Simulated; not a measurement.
**Bi$_{2}$Pd: what changed settings do**

All trials start from this input:

```yaml
crystal:
  lattice:
    - [-1.681, 1.681, 6.4915]
    - [1.681, -1.681, 6.4915]
    - [1.681, 1.681, -6.4915]
  atoms:
    - { symbol: Bi, position: [0.363, 0.363, 0.0] }
    - { symbol: Bi, position: [0.637, 0.637, 0.0] }
    - { symbol: Pd, position: [0.0, 0.0, 0.0] }
basis:
  ecutwfc: 420
kpoints:
  mp_grid: { grid: [6, 6, 6] }
hamiltonian:
  xc: pbe
scf:
  occupations: { method: gaussian, width: 0.1 }
output:
  forces: true
  stress: true
  eigenvalues: true
```

Command:

```bash
dft run input.yaml --threads 1 --pin off --max-ram 1331MiB --backend cpu --events-out ev --progress --plain --runs-dir out
```

The run converges in 7 SCF iterations on 30 irreducible k-points: pressure 2.75 GPa, largest force 0.266 eV/Å, no gap.

The inputs are trials, many of them unsound on purpose. Their numbers show the effect of the settings and aren't properties of the material. Each trial's input is given as a difference from the reference's; energies are extrapolated to zero smearing where there is one, and pressure is positive in compression. Charged cells sit in a uniform background, and their pressures hang on that convention.

Trial 1:

```diff
+total_charge: 2
```

The run converges in 10 SCF iterations on 30 irreducible k-points: pressure 3.94 GPa (with the neutralising background of the charged cell), largest force 0.387 eV/Å, no gap.

Trial 2:

```diff
 kpoints:
-  mp_grid: { grid: [6, 6, 6] }
+  mp_grid: { grid: [2, 2, 2] }
```

The run converges in 7 SCF iterations on 4 irreducible k-points: energy 360 meV per atom below the reference, pressure -0.32 GPa, largest force 0.134 eV/Å, no gap.

Trial 3 (one atom moved):

```diff
 crystal:
   atoms:
-    - { symbol: Pd, position: [0.0, 0.0, 0.0] }
+    - { symbol: Pd, position: [0.0385119002, 0.0385119002, 0.0] }
 hamiltonian:
+  hubbard: { sites: [{ species: Pd, l: d, u: 6.6, j: 0.83 }] }
```

The run converges in 9 SCF iterations on 30 irreducible k-points: pressure 8.27 GPa, largest force 2.047 eV/Å, no gap. It warns that the count of filled bands differs between k-points. Under a U the state reached may not be the lowest.

Trial 4:

```diff
 kpoints:
-  mp_grid: { grid: [6, 6, 6] }
+  mp_grid: { grid: [4, 4, 4], shift: [0.25, 0.25, 0.25] }
 hamiltonian:
-  xc: pbe
+  xc: lda
+  dispersion: d3bj
 scf:
+  eigensolver: { real_solve: false }
+  max_iter: 52
```

The run converges in 6 SCF iterations on 12 irreducible k-points: pressure -7.78 GPa, largest force 0.084 eV/Å, no gap. It warns that the dispersion damping is borrowed from another functional.

Trial 5:

```diff
 hamiltonian:
+  dispersion: d4
```

The run converges in 7 SCF iterations on 30 irreducible k-points: pressure -0.55 GPa, largest force 0.259 eV/Å, no gap.

Trial 6:

```diff
 basis:
+  ecutrho_ratio: 4
 scf:
-  occupations: { method: gaussian, width: 0.1 }
+  occupations: { method: cold, width: 0.0064 }
+  max_iter: 40
```

The run converges in 6 SCF iterations on 30 irreducible k-points: energy 0.06 meV per atom above the reference, pressure 2.80 GPa, largest force 0.252 eV/Å, no gap.

Trial 7:

```diff
 crystal:
+  symmetry: { tolerance: 0.01 }
 basis:
-  ecutwfc: 420
+  ecutwfc: 320
 kpoints:
-  mp_grid: { grid: [6, 6, 6] }
+  mp_grid: { grid: [2, 2, 2] }
 hamiltonian:
-  xc: pbe
+  xc: scan
 scf:
+  mixing: { ndim: 3 }
+  initial_density: { chi_scale: 0, normalization: atom }
+  convergence: { dr2_threshold: "1e-3 eV" }
+  max_iter: 65
 output:
+  optics: { e_range: [0, 10], sigma: 0.2 }
```

The program refuses the input:

```text
Error: YAML parse error: error: line 16 column 7: hamiltonian.xc: unknown variant `scan`, expected one of `lda`, `lda-pw`, `pw92`, `pbe`, `pbesol`, `rpbe`, `revpbe`, `blyp`, `pbe0`, `revpbe0`, `b3lyp`, `b3lyp5`, `hse06`, `wpbeh`, `hiss`, `lc_wpbe`, `cam_b3lyp`, `hf`, `r2scan` …
```

Wall time of the runs with 3 atoms in the input, where recorded: LDA+D3(BJ) single point, 1.4 s; PBE single point (4 runs), 0.61 to 2.2 s each; PBE+D4 single point, 1.8 s; PBE+U single point, 4.6 s. They ran on one thread (processor not recorded). Each time covers all that its run computed. The program was a development build.
